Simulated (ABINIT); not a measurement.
# SiC (Moissanite 3C) (F-43m) in ABINIT: settings compared

One crystal, SiC (Moissanite 3C), is run at these levels: PBE, PBEsol; tasks: single point, relaxation of cell and atoms.

Everything below comes from runs of ABINIT 10.8.3 (patched build). Logs are shortened: lines on timing, memory, paths and dates and some standing lists are left out, and cuts for length are marked. The log counts tension as positive stress, the text compression.

**What was measured.**

From “Insight into the structural, elastic and electronic properties of a new orthorhombic 6O-SiC polytype”, 2020, pmc:7200658, for a bulk crystal of SiC: band gap 2.4 eV (indirect).

The runs below are set against these values where they give the same quantity.

### 1 The crystal as given

Symmetry: F-43m, No. 216, cubic system. Conventional cell: a = 4.358 Å, b = 4.358 Å, c = 4.358 Å, α = 90.00°, β = 90.00°, γ = 90.00°. Si (site symmetry -43m) is surrounded by 4 C at 1.89 Å. Around C (site symmetry -43m) lie 4 Si at 1.89 Å.

### 2 Single point, PBE

The input, run.abi:

```
# Pseudopotentials
pp_dirpath "./"
pseudos "Si.upf, C.upf"

# Structure
acell 3*1.0
rprim
     0.0000000000     4.1177132256     4.1177132256
     4.1177132256     0.0000000000     4.1177132256
     4.1177132256     4.1177132256     0.0000000000
ntypat 2
znucl 14 6
natom 2
typat 1 2
xred
     0.0000000000     0.0000000000     0.0000000000
     0.7500000000     0.7500000000     0.7500000000

# Plane-wave basis
ecut 37.0

# k points
kptopt 1
ngkpt 8 8 8
nshiftk 1
shiftk 0.0 0.0 0.0

# Exchange and correlation
ixc 11

# Bands and occupations
nband 8
occopt 3
tsmear 0.05 eV

# SCF cycle
nstep 100
tolvrs 1.0e-10

# Output
iomode 3
prtwf 0
prtden 0
prteig 0
prtebands 0
enunit 1
```

Potentials or basis: PseudoDojo NC SR PBE v0.4.1 standard.

Started as:

```
> mpirun --bind-to none -np 4 abinit run.abi > log 2>&1
```

run.abo:

```text
.Version 10.8.3 of ABINIT
 Symmetries : space group F-4 3 m (#216); Bravais cF (face-center cubic)
================================================================================
 Values of the parameters that define the memory need of the present run
     intxc =       0    ionmov =       0      iscf =       7    lmnmax =       6
     lnmax =       6     mgfft =      32  mpssoang =       3    mqgrid =    3001
     natom =       2  nloc_mem =       1    nspden =       1   nspinor =       1
    nsppol =       1      nsym =      24    n1xccc =    2501    ntypat =       2
    occopt =       3   xclevel =       2
       mpw =        1514          nfft =       32768          nkpt =          29
================================================================================
================================================================================

--------------------------------------------------------------------------------
------------- Echo of variables that govern the present computation ------------
--------------------------------------------------------------------------------
 -outvars: echo values of preprocessed input variables --------
            acell      1.0000000000E+00  1.0000000000E+00  1.0000000000E+00 Bohr
              amu      2.80855000E+01  1.20110000E+01
             ecut      3.70000000E+01 Hartree
           enunit           1
              ixc          11
         kptrlatt        8    0    0      0    8    0      0    0    8
          kptrlen      4.65866071E+01
            natom           2
            nband           8
            ngfft          32      32      32
             nkpt          29
            nstep         100
             nsym          24
           ntypat           2
           occopt           3
           prtden           0
        prtebands           0
           prteig           0
            prtwf           0
            rprim      0.0000000000E+00  4.1177132256E+00  4.1177132256E+00
                       4.1177132256E+00  0.0000000000E+00  4.1177132256E+00
                       4.1177132256E+00  4.1177132256E+00  0.0000000000E+00
          spgroup         216
           tolvrs      1.00000000E-10
           tsmear      1.83746611E-03 Hartree
            typat      1  2
           xangst      0.0000000000E+00  0.0000000000E+00  0.0000000000E+00
                       3.2684999978E+00  3.2684999978E+00  3.2684999978E+00
            xcart      0.0000000000E+00  0.0000000000E+00  0.0000000000E+00
                       6.1765698384E+00  6.1765698384E+00  6.1765698384E+00
             xred      0.0000000000E+00  0.0000000000E+00  0.0000000000E+00
                       7.5000000000E-01  7.5000000000E-01  7.5000000000E-01
            znucl       14.00000    6.00000

================================================================================

 chkinp: Checking input parameters for consistency.

[... 85 lines left out ...]
cartesian_forces: # hartree/bohr
- [ -5.10873139E-31,  -5.10873139E-31,   1.53261942E-30, ]
- [  5.10873139E-31,   5.10873139E-31,  -1.53261942E-30, ]
force_length_stats: {min:   1.69437452E-30, max:   1.69437452E-30, mean:   1.69437452E-30, }
...

 Integrated electronic density in atomic spheres:
 ------------------------------------------------
 Atom  Sphere_radius  Integrated_density
    1        2.00000          1.92719289
    2        2.00000          4.23371389
================================================================================

 ----iterations are completed or convergence reached----

 Mean square residual over all n,k,spin=   27.829E-08; max=  39.851E-06
 reduced coordinates (array xred) for    2 atoms
       0.000000000000      0.000000000000      0.000000000000
       0.750000000000      0.750000000000      0.750000000000
 rms dE/dt=  5.9500E-30; max dE/dt=  8.4145E-30; dE/dt below (all hartree)
    1      -0.000000000000     -0.000000000000      0.000000000000
    2       0.000000000000      0.000000000000      0.000000000000

 cartesian coordinates (angstrom) at end:
    1      0.00000000000000     0.00000000000000     0.00000000000000
    2      3.26849999781472     3.26849999781472     3.26849999781472

 cartesian forces (hartree/bohr) at end:
    1     -0.00000000000000    -0.00000000000000     0.00000000000000
    2      0.00000000000000     0.00000000000000    -0.00000000000000
 frms,max,avg= 9.7824758E-31 1.5326194E-30   0.000E+00  0.000E+00  0.000E+00 h/b

 cartesian forces (eV/Angstrom) at end:
    1     -0.00000000000000    -0.00000000000000     0.00000000000000
    2      0.00000000000000     0.00000000000000    -0.00000000000000
 frms,max,avg= 5.0303513E-29 7.8810459E-29   0.000E+00  0.000E+00  0.000E+00 e/A
 length scales=  1.000000000000  1.000000000000  1.000000000000 bohr
              =  0.529177210544  0.529177210544  0.529177210544 angstroms
 Fermi (or HOMO) energy (eV) =   7.52162   Average Vxc (eV)= -11.29143
 Eigenvalues (   eV  ) for nkpt=  29  k points:
 kpt#   1, nband=  8, wtk=  0.00195, kpt=  0.0000  0.0000  0.0000 (reduced coord)
  -8.57457    6.83505    6.83505    6.83505   13.05840   14.14631   14.14631   14.14631
 prteigrs : prtvol=0 or 1, do not print more k-points.

--- !EnergyTerms
iteration_state     : {dtset: 1, }
comment             : Components of total free energy in Hartree
kinetic             :  5.89032784972010E+00
hartree             :  1.16700128325522E+00
xc                  : -3.77898542994234E+00
Ewald energy        : -1.04656108845111E+01
psp_core            :  7.82414534077247E-01
local_psp           : -4.12559213303216E+00
non_local_psp       :  2.60656823082933E-01
internal            : -1.02697879573501E+01
'-kT*entropy'       : -8.88283837099242E-10
total_energy        : -1.02697879582384E+01
total_energy_eV     : -2.79455166795949E+02
band_energy         :  2.75565558918704E-01
...

 Cartesian components of stress tensor (hartree/bohr^3)
  sigma(1 1)= -1.01659582E-04  sigma(3 2)=  0.00000000E+00
  sigma(2 2)= -1.01659582E-04  sigma(3 1)=  0.00000000E+00
  sigma(3 3)= -1.01659582E-04  sigma(2 1)=  0.00000000E+00

-Cartesian components of stress tensor (GPa)         [Pressure=  2.9909E+00 GPa]
- sigma(1 1)= -2.99092817E+00  sigma(3 2)=  0.00000000E+00
- sigma(2 2)= -2.99092817E+00  sigma(3 1)=  0.00000000E+00
- sigma(3 3)= -2.99092817E+00  sigma(2 1)=  0.00000000E+00

== END DATASET(S) ==============================================================
================================================================================

 -outvars: echo values of variables after computation  --------
            acell      1.0000000000E+00  1.0000000000E+00  1.0000000000E+00 Bohr
           etotal     -1.0269787958E+01
            fcart     -5.1087313888E-31 -5.1087313888E-31  1.5326194167E-30
                       5.1087313888E-31  5.1087313888E-31 -1.5326194167E-30
            rprim      0.0000000000E+00  4.1177132256E+00  4.1177132256E+00
                       4.1177132256E+00  0.0000000000E+00  4.1177132256E+00
                       4.1177132256E+00  4.1177132256E+00  0.0000000000E+00
           strten     -1.0165958219E-04 -1.0165958219E-04 -1.0165958219E-04
                       0.0000000000E+00  0.0000000000E+00  0.0000000000E+00
           xangst      0.0000000000E+00  0.0000000000E+00  0.0000000000E+00
                       3.2684999978E+00  3.2684999978E+00  3.2684999978E+00
             xred      0.0000000000E+00  0.0000000000E+00  0.0000000000E+00
                       7.5000000000E-01  7.5000000000E-01  7.5000000000E-01
 Calculation completed.
```

Wall time 3.2 s (4 MPI ranks of Arm Neoverse V2, shared host); peak memory 0.24 GiB.

What came out:

| Item | Value |
| --- | --- |
| Free energy | -279.4552 eV |
| Pressure | 3.0 GPa |
| Band gap on the k mesh | 1.36 eV, indirect (least direct gap 4.55 eV) |
| Valence electrons inside the program's atomic spheres | Si 1.93; C 4.23 |

### 3 Relaxation of cell and atoms, PBEsol

The input, run.abi:

```
# Pseudopotentials
pp_dirpath "./"
pseudos "Si.upf, C.upf"

# Structure
acell 3*1.0 Angstrom
rprim
     0.0000000000     2.1790000000     2.1790000000
     2.1790000000     0.0000000000     2.1790000000
     2.1790000000     2.1790000000     0.0000000000
ntypat 2
znucl 14 6
natom 2
typat 1 2
chkprim 0
chksymtnons 0
tolsym 1.0e-6
xred
            0.0            0.0            0.0
            3/4            3/4            3/4

# Plane-wave basis
ecut 1115.666836 eV
ecutsm 0.5

# k points
kptopt 1
ngkpt 8 8 8
nshiftk 1
shiftk 0.0 0.0 0.0

# Exchange and correlation
ixc -116133

# Bands and occupations
nband 8
occopt 3
tsmear 0.05 eV

# SCF cycle
nstep 80
tolvrs 1.0e-12

# Output
iomode 3
prteig 0
prtebands 0
prtwf 0
prtden 0

# Relaxation
ionmov 2
optcell 2
ntime 50
tolmxf 2.0e-5
dilatmx 1.08
```

Potentials or basis: PseudoDojo NC SR PBEsol v0.4.1 standard.

Started as:

```
> mpirun --bind-to none -np 4 abinit run.abi > log 2>&1
```

It took 13 s on 4 MPI ranks of Arm Neoverse V1, shared host; peak memory 0.32 GiB.

Results (log left out):

| Property | Result |
| --- | --- |
| Free energy | -279.0814 eV |
| Relaxed volume | 10.34 Å³/atom |
| Relaxed cell | a = 3.081 Å, b = 3.081 Å, c = 3.081 Å, α = 60.00°, β = 60.00°, γ = 60.00° |
| Space group after relaxing (to 0.05 Å) | F-43m (No. 216) |
| Energy gained by relaxing | 0.0 meV/atom |
| Ionic steps | 3 |
| Pressure after relaxing | 0.0 GPa |
| Band gap on the k mesh | 1.24 eV, indirect (least direct gap 4.46 eV) |

Final structure:
```
Si C
1.0
     0.00000    2.17879    2.17879
     2.17879    0.00000    2.17879
     2.17879    2.17879    0.00000
Si C
1 1
Direct
  0.00000 0.00000 0.00000
  0.75000 0.75000 0.75000
```

A k mesh can miss the band edges.

### 4 Single point, PBEsol (cell relaxed)

The input, run.abi:

```
pp_dirpath "./"
pseudos "Si.upf, C.upf"

acell 3*1.0
rprim
     0.0000000000     4.1173167421     4.1173167421
     4.1173167421     0.0000000000     4.1173167421
     4.1173167421     4.1173167421     0.0000000000
ntypat 2
znucl 14 6
natom 2
typat 1 2
xred
     0.0000000000     0.0000000000     0.0000000000
     0.7500000000     0.7500000000     0.7500000000
chkprim 0
chksymtnons 0
tolsym 1.0e-6

ecut 1115.666836 eV

kptopt 1
ngkpt 8 8 8
nshiftk 1
shiftk 0.0 0.0 0.0

ixc -116133

nband 8
occopt 3
tsmear 0.05 eV

nstep 100
tolvrs 1.0e-10

iomode 3
prtwf 0
prteig 0
prtebands 0
prtden 1
prtvha 1
prtvclmb 1
prtpot 1
prtelf 1
```

Started as:

```
> mpirun --bind-to none -np 4 abinit run.abi > log 2>&1
```

Wall time 4.9 s (4 MPI ranks of Arm Neoverse V1, shared host); peak memory 0.28 GiB.

Results (log left out):

```
Free energy                                           : -279.0815 eV
Pressure                                              : -0.1 GPa
Band gap on the k mesh                                : 1.24 eV, indirect (least direct gap 4.46 eV)
Valence electrons inside the program's atomic spheres : Si 1.92; C 4.20
```

Levels at points of the mesh, in eV from the valence-band top:
```tsv
k point	band 1	band 2	band 3	band 4	band 5	band 6	band 7	band 8
(0.00, 0.00, 0.00)	-15.44	0.00	0.00	0.00	6.18	7.24	7.24	7.24
(0.50, 0.00, 0.00)	-11.83	-8.61	-1.06	-1.06	5.37	7.14	7.14	9.92
(0.50, 0.50, 0.00)	-10.37	-7.85	-3.22	-3.22	1.24	4.20	13.92	13.92
```

A k mesh can miss the band edges.

### 5 Summary

| task | level | potentials or basis | cell | cutoff (eV) | cell freedom (optcell) | optimiser (ionmov) | cutoff smearing ecutsm (Ha) | force stop (Ha/bohr) | gap on the mesh (eV) | pressure (GPa) |
| --- | --- | --- | --- | --- | --- | --- | --- | --- | --- | --- |
| single point | PBE | PseudoDojo NC SR PBE v0.4.1 standard | as given | 1007 | - | - | - | - | 1.36 | 3.0 |
| relaxation of cell and atoms | PBEsol | PseudoDojo NC SR PBEsol v0.4.1 standard | relaxed | 1116 | 2 | 2 | 0.5 | 2e-05 | 1.24 | 0.0 |
| single point | PBEsol | PseudoDojo NC SR PBEsol v0.4.1 standard | cell relaxed | 1116 | - | - | - | - | 1.24 | -0.1 |

Alike in all rows: no spin polarisation; k mesh 8 × 8 × 8; smearing fermi-dirac 0.05 eV.

Absolute energies hang on the potentials; compare differences alone.

### 6 How close it comes

Step 2. A measured gap of SiC is 2.4 eV (indirect; quoted in “Insight into the structural, elastic and electronic properties of a new orthorhombic 6O-SiC polytype”, 2020, pmc:7200658); the calculated 1.36 eV misses it by -1.04 eV. The value is that of PBE on a finite k mesh, which can miss the band edges, without temperature or zero-point motion. Semilocal functionals fall short of measured gaps as a rule.
